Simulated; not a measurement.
A 4-atom cell of TlBiTe2 started from a crystallographic database, relaxed with r2SCAN. It is trigonal, R-3m (No. 166); conventional cell a = 4.555 Å, c = 23.817 Å, 35.66 Å³ an atom. Tl has 6 Te at 3.43 Å; Bi has 6 Te at 3.17 Å; Te has 3 Bi at 3.17 Å and 3 Tl at 3.43 Å.

```cif
data_structure
_symmetry_space_group_name_H-M 'R-3m:H'
_symmetry_Int_Tables_number 166
_cell_length_a 4.5548
_cell_length_b 4.5548
_cell_length_c 23.8166
_cell_angle_alpha 90.000
_cell_angle_beta 90.000
_cell_angle_gamma 120.000
_cell_volume 427.90
loop_
_atom_site_label
_atom_site_type_symbol
_atom_site_symmetry_multiplicity
_atom_site_Wyckoff_symbol
_atom_site_fract_x
_atom_site_fract_y
_atom_site_fract_z
_atom_site_occupancy
Tl1 Tl 3 a 0.00000 0.00000 0.00000 1
Bi1 Bi 3 b 0.66667 0.33333 0.83333 1
Te1 Te 6 c 0.00000 0.00000 0.75913 1
```

3 runs of the program on this cell differ in the functional (and in the settings that go with it). Levels are in eV from each run's valence top; v1 is the last filled band, c1 the first empty one.

Run A, mean stress -0.5 GPa (compression positive):
```
point     v4     v3     v2     v1    c1    c2
    Γ  -1.90  -1.08  -1.08   0.00  0.76  1.55
    T  -1.49  -1.18  -1.18  -0.50  1.69  1.87
   H₂  -3.45  -2.15  -1.36  -1.30  2.41  2.47
```

Run B, mean stress 0.0 GPa (compression positive):
```
point     v4     v3     v2     v1    c1    c2
    Γ  -1.76  -0.99  -0.99   0.00  0.66  1.33
    T  -1.37  -1.09  -1.09  -0.48  1.48  1.63
   H₂  -3.21  -1.99  -1.28  -1.20  2.20  2.24
```

Run C, mean stress -2.8 GPa (compression positive):
```
point     v4     v3     v2     v1    c1    c2
    Γ  -1.58  -0.81  -0.81   0.00  0.36  1.22
    T  -1.32  -0.91  -0.91  -0.53  1.34  1.53
   H₂  -3.05  -1.85  -1.17  -1.13  1.96  2.03
```

Task: Match the runs to LDA, r2SCAN, HSE06.

Result: A is HSE06, B is r2SCAN, C is LDA. In order of the gap: LDA 0.36, r2SCAN 0.66, HSE06 0.76 eV. The stress vanishes for r2SCAN, which relaxed the cell.

Calculated for a static, non-magnetic cell.

Spin-orbit coupling is left out; in compounds of Pb, Bi, Tl or Hg it can lower a gap by up to about 1 eV, split its edges or invert the bands.

The stress of a hybrid is loosely converged in these runs.

Run times: 6 timed runs behind this (inputs of 4 atoms) took 12 s to 7.2 min of wall time each (median 39 s), on 2 threads (processor not recorded). Among them: LDA single point, 12 s; r2SCAN single point, 26 s; r2SCAN relaxation, 87 s; HSE06 single point, 7.2 min. Launch command: `dft run input.yaml --threads 2 --pin off --max-ram 2211MiB --backend cpu --events-out ev --progress --plain --runs-dir out`. The times give a sense of scale, and aren't a controlled comparison. The program was a development build.
